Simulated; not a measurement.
A first try at a small convex hull of the Hf-Be system, using the Python package of the program (0.2.0).

Contents of `hfbe5_hfbe5_p6_mmm.cif`:
```cif
data_HfBe5
_cell_length_a 4.519402
_cell_length_b 4.519402
_cell_length_c 3.439690
_cell_angle_alpha 90.00000
_cell_angle_beta 90.00000
_cell_angle_gamma 120.00000
_symmetry_space_group_name_H-M 'P 1'
_symmetry_Int_Tables_number 1
loop_
_symmetry_equiv_pos_as_xyz
'x, y, z'
loop_
_atom_site_label
_atom_site_type_symbol
_atom_site_fract_x
_atom_site_fract_y
_atom_site_fract_z
Hf1 Hf    0.000000    0.000000    0.000000
Be2 Be    0.333333    0.666667    0.000000
Be3 Be    0.666667    0.333333    0.000000
Be4 Be    0.500000    0.000000    0.500000
Be5 Be    0.500000    0.500000    0.500000
Be6 Be    0.000000    0.500000    0.500000
```

Contents of `hfbe5_hfbe2_p6_mmm.cif`:
```cif
data_HfBe2
_cell_length_a 3.779501
_cell_length_b 3.779501
_cell_length_c 3.169958
_cell_angle_alpha 90.00000
_cell_angle_beta 90.00000
_cell_angle_gamma 120.00000
_symmetry_space_group_name_H-M 'P 1'
_symmetry_Int_Tables_number 1
loop_
_symmetry_equiv_pos_as_xyz
'x, y, z'
loop_
_atom_site_label
_atom_site_type_symbol
_atom_site_fract_x
_atom_site_fract_y
_atom_site_fract_z
Hf1 Hf    0.000000    0.000000    0.000000
Be2 Be    0.333333    0.666667    0.500000
Be3 Be    0.666667    0.333333    0.500000
```

The script reads `hfbe5_hf.cif`:
```cif
data_Hf
_cell_length_a 3.196700
_cell_length_b 3.196700
_cell_length_c 5.057800
_cell_angle_alpha 90.00000
_cell_angle_beta 90.00000
_cell_angle_gamma 120.00000
_symmetry_space_group_name_H-M 'P 1'
_symmetry_Int_Tables_number 1
loop_
_symmetry_equiv_pos_as_xyz
'x, y, z'
loop_
_atom_site_label
_atom_site_type_symbol
_atom_site_fract_x
_atom_site_fract_y
_atom_site_fract_z
Hf1 Hf    0.333333    0.666667    0.250000
Hf2 Hf    0.666667    0.333333    0.750000
```

`hfbe5_be.xyz`
```text
2
Lattice="2.2853 0.0 0.0 -1.14265 1.97912786 0.0 0.0 0.0 3.5842" Properties=species:S:1:pos:R:3 pbc="T T T"
Be   -0.00000000    1.31941857    0.89605000
Be    1.14265000    0.65970929    2.68815000
```

`hull_hfbe5.py`:
```python
"""Stability of Hf-Be compounds against each other, after relaxing atoms and volume at fixed cell shape."""

from collections import Counter
import logging
import sys
import warnings

import dft as az
from ase.io import read
import numpy as np
from scipy.spatial import ConvexHull
from tabulate import tabulate

logging.basicConfig(stream=sys.stdout, format="%(name)s: %(message)s")
log = logging.getLogger("calc")
log.setLevel(logging.INFO)


def solve(name, crystal):
    calc = (
        crystal.calculation()
        .functional("PBEsol")
        .basis(450)
        .kpoints(spacing=0.27)
        .occupations("fermi_dirac", width=0.1)
    )
    if name in {"Hf", "Be"}:
        calc = calc.functional("lda")
    calc = calc.relax(force_tolerance=0.02, max_steps=30, fix_cell=["shape"])
    return calc.run()


def counts(outcome):
    return Counter(site.symbol for site in outcome.lattice.sites)

def formation_energy(outcome, mu):
    n = counts(outcome)
    return (outcome.report["energy_sigma0_ev"] - sum(k * mu[element] for element, k in n.items())) / sum(n.values())

warnings.simplefilter("ignore")

phases = {}
atoms = read("hfbe5_hfbe5_p6_mmm.cif")
hfbe5_p6_mmm = az.Crystal.from_ase(atoms)
phases["HfBe5 P6/mmm"] = hfbe5_p6_mmm
atoms = read("hfbe5_hfbe2_p6_mmm.cif")
hfbe2_p6_mmm = az.Crystal.from_ase(atoms)
phases["HfBe2 P6/mmm"] = hfbe2_p6_mmm
atoms = read("hfbe5_hf.cif")
hf = az.Crystal.from_ase(atoms)
phases["Hf"] = hf
be = az.Crystal.from_extxyz("hfbe5_be.xyz")
phases["Be"] = be

done = {name: solve(name, crystal) for name, crystal in phases.items()}

# chemical potentials of the elements at zero temperature
references = {"Hf": "Hf", "Be": "Be"}
mu = {element: done[name].report["energy_sigma0_ev"] / len(done[name].lattice.sites) for element, name in references.items()}
points = sorted((counts(o)["Be"] / len(o.lattice.sites), formation_energy(o, mu), name) for name, o in done.items())

xy = np.array([(x, e) for x, e, _ in points] + [(0.5, 10.0)])
hull = sorted(tuple(xy[i]) for i in ConvexHull(xy).vertices if xy[i, 1] < 5)
rows = [(name, x, e, e - np.interp(x, *zip(*hull))) for x, e, name in points]
print(tabulate(rows, headers=["phase", "x(Be)", "E_form (eV/atom)", "above hull (eV/atom)"], floatfmt=".4f", tablefmt="github"))
print("on the hull of these phases:", ", ".join(row[0] for row in rows if row[3] < 1e-6))
```

Output of `python hull_hfbe5.py`:
```text
| phase        |   x(Be) |   E_form (eV/atom) |   above hull (eV/atom) |
|--------------|---------|--------------------|------------------------|
| Hf           |  0.0000 |             0.0000 |                 0.0000 |
| HfBe2 P6/mmm |  0.6667 |           -41.9576 |                 0.0000 |
| HfBe5 P6/mmm |  0.8333 |           -22.1863 |                 0.0000 |
| Be           |  1.0000 |             0.0000 |                 0.0000 |
on the hull of these phases: Hf, HfBe2 P6/mmm, HfBe5 P6/mmm, Be
```

The script ran to its end, but the result can't be trusted. Why?

The fault: the reference phases are run under another functional than the compound. The correction:

```diff
--- before
+++ after
@@ -26,4 +26,2 @@
     )
-    if name in {"Hf", "Be"}:
-        calc = calc.functional("lda")
     calc = calc.relax(force_tolerance=0.02, max_steps=30, fix_cell=["shape"])
```

After the fix:

`python hull_hfbe5.py` gives:
```text
| phase        |   x(Be) |   E_form (eV/atom) |   above hull (eV/atom) |
|--------------|---------|--------------------|------------------------|
| Hf           |  0.0000 |             0.0000 |                 0.0000 |
| HfBe2 P6/mmm |  0.6667 |            -0.1584 |                 0.0248 |
| HfBe5 P6/mmm |  0.8333 |            -0.2289 |                 0.0000 |
| Be           |  1.0000 |             0.0000 |                 0.0000 |
on the hull of these phases: Hf, HfBe5 P6/mmm, Be
```

Reading the output:
- For the metals among these phases the mesh is modest: differences between phases can be off by up to 40 meV an atom.
- Atoms and volume are relaxed with the cell's shape held, which in cells of lower than cubic symmetry can hide stresses and shift volumes.
- Spin-orbit coupling, which matters for elements this heavy, is left out.
- The cells come from databases of deposited and of computed structures, and not all need be stable phases.
- Differences under about 40 meV an atom lie within the error of mesh and functional, so such verdicts may flip; only the cells listed enter the hull.
- Timing: 15 s on 1 thread of Intel(R) Xeon(R) 6975P-C (Granite Rapids), on a shared host, peak memory 0.53 GiB.
